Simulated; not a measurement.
Deforming RbScS2

```yaml
crystal:
  lattice:
    - [1.91495, 1.10560, 7.55200]
    - [-1.91495, 1.10560, 7.55200]
    - [0.00000, -2.21119, 7.55200]
  atoms:
    - { symbol: Rb, position: [0.00000, 0.00000, 0.00000] }
    - { symbol: Sc, position: [0.50000, 0.50000, 0.50000] }
    - { symbol: S, position: [0.22811, 0.22811, 0.22811] }
    - { symbol: S, position: [0.77189, 0.77189, 0.77189] }
```

Atom numbers follow the list: Rb1, Sc2, S3, S4.

The cell is a measured one (Crystallography Open Database entry 2020008); the temperature and pressure of the measurement aren't taken into account, and nothing was relaxed.

Level of theory: DFT, PBEsol, all-electron LAPW, scalar-relativistic.

Settings: a Γ-centred 9×9×9 k mesh, Fermi–Dirac smearing of 0.01 eV, basis error target 0.5 meV/atom, no spin polarisation.

The unchanged cell is at -1.17 GPa.

Semilocal functionals give too small gaps.

x, y and z are the Cartesian axes of the cell as listed; fractional coordinates follow a strain, and an engineering shear is twice the off-diagonal strain component.

**Question.** One change gave: energy change +4 meV/atom; stress change (xx, yy, zz, yz, xz, xy) 0.37, -0.13, 0.14, 0.88, 1.14, 0.93 GPa, compression positive; change of the force on S3 (0.102, 0.092, 0.011) eV/Å; gap on the k mesh 1.67 → 1.62 eV. Which change was it?
A. equal xy, yz and zx engineering shear strains of -1 %
B. equal xy, yz and zx engineering shear strains of +1 %
C. equal xy, yz and zx engineering shear strains of +2 %
D. equal xy, yz and zx engineering shear strains of -2 %

**Answer.** D. For equal xy, yz and zx engineering shear strains of -1 %: energy change +1 meV/atom; stress change (xx, yy, zz, yz, xz, xy) 0.15, -0.09, 0.04, 0.43, 0.55, 0.45 GPa, compression positive; change of the force on S3 (0.049, 0.044, 0.003) eV/Å; gap on the k mesh 1.67 → 1.64 eV. For equal xy, yz and zx engineering shear strains of +1 %: energy change +1 meV/atom; stress change (xx, yy, zz, yz, xz, xy) -0.08, 0.13, 0.03, -0.42, -0.52, -0.43 GPa, compression positive; change of the force on S3 (-0.046, -0.042, 0.003) eV/Å; gap on the k mesh 1.67 → 1.65 eV. For equal xy, yz and zx engineering shear strains of +2 %: energy change +4 meV/atom; stress change (xx, yy, zz, yz, xz, xy) -0.09, 0.32, 0.14, -0.82, -1.01, -0.84 GPa, compression positive; change of the force on S3 (-0.090, -0.081, 0.010) eV/Å; gap on the k mesh 1.67 → 1.63 eV.

Time and hardware: 5 timed runs behind this (inputs of 4 atoms) took 1.7 to 5.9 min of wall time each (median 5.3 min), on one thread of Arm Neoverse V2. Launch command: `dft run input.yaml --threads 1 --pin off --max-ram 4096MiB --backend cpu --events-out ev --progress --plain --runs-dir out`. The hosts were shared with other jobs. The program was a development build.
